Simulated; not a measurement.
Computed with DFT PBE, scalar-relativistic, plane waves, PAW.

Structure of In$_{2}$SbAs:

```xyz
4
Lattice="2.2680 1.3094 7.4131 -2.2680 1.3094 7.4131 0.0000 -2.6188 7.4131" Properties=species:S:1:pos:R:3 pbc="T T T"
In    0.0000    0.0000   22.1312
In    0.0000    0.0000   11.2219
Sb    0.0000    0.0000    8.3512
As    0.0000    0.0000   19.4535
```

Cutoff 420 eV; k points 12×12×12 on the computed 4-atom cell (Γ-centred); Gaussian smearing, width 0.10 eV; no spin polarisation.

Levels along Γ–T–H2 | H0–L–Γ–S0 | S2–F–Γ, in eV from the Fermi level, sorted by energy at each point. Points in fractions of the primitive reciprocal vectors: Γ (0.000 0.000 0.000), T (-0.500 -0.500 -0.500), H2 (-0.500 -0.187 -0.813), H0 (-0.187 0.187 -0.500), L (0.000 0.000 -0.500), S0 (0.000 0.344 -0.344), S2 (-0.344 0.000 -0.656), F (-0.500 0.000 -0.500).
| point | k (1/Å, with 2π) | band 26 | band 27 | band 28 | band 29 | band 30 | band 31 | band 32 |
| --- | --- | --- | --- | --- | --- | --- | --- | --- |
| Γ | 0.000 | -1.04 | -0.23 | -0.01 | -0.01 | 0.76 | 3.22 | 3.22 |
| - | 0.060 | -1.20 | -0.16 | -0.02 | -0.02 | 0.81 | 3.24 | 3.24 |
| - | 0.121 | -1.19 | -0.06 | -0.06 | -0.04 | 0.94 | 3.26 | 3.31 |
| - | 0.182 | -1.16 | -0.11 | -0.11 | 0.05 | 1.09 | 3.33 | 3.42 |
| - | 0.242 | -1.13 | -0.17 | -0.17 | 0.10 | 1.21 | 3.47 | 3.54 |
| - | 0.303 | -1.10 | -0.23 | -0.23 | 0.14 | 1.28 | 3.67 | 3.67 |
| - | 0.363 | -1.08 | -0.28 | -0.28 | 0.16 | 1.31 | 3.78 | 3.78 |
| T | 0.424 | -1.07 | -0.29 | -0.29 | 0.17 | 1.32 | 3.84 | 3.84 |
| - | 0.547 | -1.19 | -0.66 | -0.36 | 0.58 | 1.74 | 3.46 | 3.55 |
| - | 0.671 | -1.60 | -1.08 | -0.60 | 1.23 | 2.33 | 2.97 | 3.14 |
| - | 0.795 | -1.98 | -1.39 | -0.99 | 1.75 | 2.38 | 2.66 | 3.06 |
| - | 0.919 | -2.14 | -1.64 | -1.40 | 1.91 | 2.09 | 2.63 | 3.35 |
| - | 1.042 | -2.28 | -1.81 | -1.59 | 1.75 | 1.91 | 2.95 | 3.72 |
| - | 1.166 | -2.59 | -1.88 | -1.62 | 1.72 | 1.87 | 3.35 | 4.13 |
| H2 | 1.290 | -2.84 | -1.92 | -1.69 | 1.95 | 2.04 | 3.70 | 4.43 |
| H0 | 1.290 | -2.84 | -1.92 | -1.69 | 1.95 | 2.04 | 3.70 | 4.43 |
| - | 1.364 | -2.92 | -1.97 | -1.74 | 2.19 | 2.22 | 3.84 | 4.50 |
| - | 1.438 | -2.92 | -2.01 | -1.79 | 2.43 | 2.47 | 3.87 | 4.17 |
| - | 1.512 | -2.85 | -2.05 | -1.81 | 2.55 | 2.73 | 3.62 | 4.00 |
| - | 1.586 | -2.76 | -2.07 | -1.77 | 2.35 | 2.82 | 3.49 | 3.67 |
| - | 1.661 | -2.67 | -2.06 | -1.65 | 1.96 | 2.55 | 3.45 | 3.61 |
| - | 1.735 | -2.60 | -2.04 | -1.51 | 1.65 | 2.20 | 3.46 | 3.64 |
| L | 1.809 | -2.57 | -2.02 | -1.44 | 1.52 | 2.06 | 3.47 | 3.65 |
| - | 1.925 | -2.21 | -1.99 | -1.39 | 1.53 | 2.07 | 3.23 | 3.93 |
| - | 2.041 | -1.90 | -1.77 | -1.24 | 1.53 | 2.08 | 2.97 | 4.23 |
| - | 2.157 | -1.75 | -1.31 | -1.00 | 1.45 | 2.09 | 2.82 | 4.23 |
| - | 2.273 | -1.58 | -0.90 | -0.70 | 1.15 | 2.06 | 2.82 | 3.88 |
| - | 2.389 | -1.40 | -0.55 | -0.38 | 0.66 | 1.79 | 2.93 | 3.67 |
| - | 2.505 | -1.08 | -0.32 | -0.12 | 0.10 | 1.21 | 3.12 | 3.37 |
| Γ | 2.621 | -1.04 | -0.23 | -0.01 | -0.01 | 0.76 | 3.22 | 3.22 |
| - | 2.757 | -1.18 | -0.34 | -0.12 | 0.15 | 1.33 | 3.19 | 3.29 |
| - | 2.893 | -1.56 | -0.76 | -0.29 | 0.75 | 2.00 | 3.22 | 3.46 |
| - | 3.029 | -1.95 | -1.37 | -0.49 | 1.26 | 2.53 | 3.37 | 3.73 |
| - | 3.165 | -2.40 | -2.00 | -0.76 | 1.66 | 2.98 | 3.62 | 4.14 |
| - | 3.301 | -2.75 | -2.52 | -1.08 | 1.90 | 3.29 | 3.78 | 4.13 |
| - | 3.437 | -2.85 | -2.39 | -1.42 | 1.93 | 3.05 | 3.73 | 4.15 |
| S0 | 3.573 | -2.81 | -1.99 | -1.69 | 1.79 | 2.52 | 3.56 | 4.14 |
| S2 | 3.573 | -2.81 | -1.99 | -1.69 | 1.79 | 2.52 | 3.56 | 4.14 |
| - | 3.635 | -2.66 | -1.94 | -1.66 | 1.71 | 2.23 | 3.50 | 3.84 |
| - | 3.697 | -2.43 | -2.01 | -1.51 | 1.62 | 1.92 | 3.27 | 3.60 |
| - | 3.759 | -2.14 | -2.08 | -1.36 | 1.51 | 1.62 | 2.77 | 3.63 |
| - | 3.821 | -2.16 | -1.79 | -1.23 | 1.18 | 1.51 | 2.29 | 3.73 |
| - | 3.883 | -2.21 | -1.44 | -1.14 | 0.82 | 1.46 | 1.87 | 3.86 |
| - | 3.945 | -2.24 | -1.13 | -1.09 | 0.51 | 1.43 | 1.59 | 3.97 |
| F | 4.006 | -2.25 | -1.07 | -0.99 | 0.37 | 1.40 | 1.50 | 4.01 |
| - | 4.128 | -2.25 | -1.04 | -0.95 | 0.40 | 1.48 | 1.73 | 4.02 |
| - | 4.249 | -2.13 | -0.95 | -0.85 | 0.48 | 1.61 | 2.40 | 4.02 |
| - | 4.370 | -1.94 | -0.81 | -0.69 | 0.57 | 1.78 | 3.22 | 3.96 |
| - | 4.491 | -1.70 | -0.62 | -0.48 | 0.62 | 1.88 | 3.57 | 3.79 |
| - | 4.612 | -1.47 | -0.43 | -0.26 | 0.45 | 1.71 | 3.45 | 3.54 |
| - | 4.733 | -1.10 | -0.28 | -0.08 | 0.06 | 1.21 | 3.26 | 3.31 |
| Γ | 4.854 | -1.04 | -0.23 | -0.01 | -0.01 | 0.76 | 3.22 | 3.22 |

Spin-orbit coupling is left out, which matters for the bands of heavy elements.

A run of the PBE single point behind this (4 atoms in its input) needed 8.4 min (wall time) on one thread of Arm Neoverse V1. Command: `dft run input.yaml --threads 1 --pin off --max-ram 2560MiB --backend cpu --events-out ev --progress --plain --runs-dir out`. The host was shared, and the program was a development build.
